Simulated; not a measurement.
## InGaAs2: how the axes shrink under pressure

InGaAs2, P-4m2, a = 4.144 Å, c = 5.904 Å. The structure is a Materials Project entry; whether it is the stable form wasn't checked. The program: PBEsol, PAW, 420 eV, Γ-centred 10×10×8 mesh on 4 atoms, Gaussian smearing 0.10 eV; no spin polarisation. Cell and atoms are relaxed at each pressure, and no other structure is tried, so the rows at high pressure may lie past a change of phase. y = 100 ln(c/c0) with c0 = 5.9040 Å, so nearly a change in per cent. The pressures are the targets, met within 0.02 GPa.

```
P (GPa) y  100 ln(a/a0)
   -2.0      ?             ?
    0.0   0.00          0.00
    2.0  -0.96         -1.06
    5.0  -2.21         -2.39
   10.0  -3.89         -4.21
   20.0  -6.38         -7.01
   40.0  -9.20        -11.21
```

Q: Fit y = c1 P + c2 P² to the other rows, give the linear compressibility along c, and predict the missing y.

A: Least squares on the rows shown. y = −0.4279 P + 0.004971 P². The linear compressibility along c is −c1/100 = 4.28 per TPa, against 4.48 along a from the same fit to the last column (its missing entry is 1.18): the crystal is about as stiff along both at low pressure. The runs next to zero pressure give 5.26 and 5.60, so a parabola over the whole range misstates the start. With a term in P³ added, the coefficient of P becomes -0.4863, 14 % more, which shows how far this figure hangs on the form. At P = -2.0 the fit asked for gives 0.88. The run gave 1.14, so the fit is 0.26 too low, within twice the rms miss on the fitted rows (0.14).

The mesh isn't the same in all rows (10×10×8, 12×12×8).

Time and hardware: 11 of the runs behind this (inputs of 4 atoms) took 88 s to 8 min of wall time each (median 4.1 min), on one thread of AMD EPYC (Zen 3) or Arm Neoverse V1. Of these: PBEsol cell relaxation, 3.7 min. Launch command: `dft run input.yaml --threads 1 --pin off --max-ram 2560MiB --backend cpu --events-out ev --progress --plain --runs-dir out`. The hosts were shared, and the program was a development build.
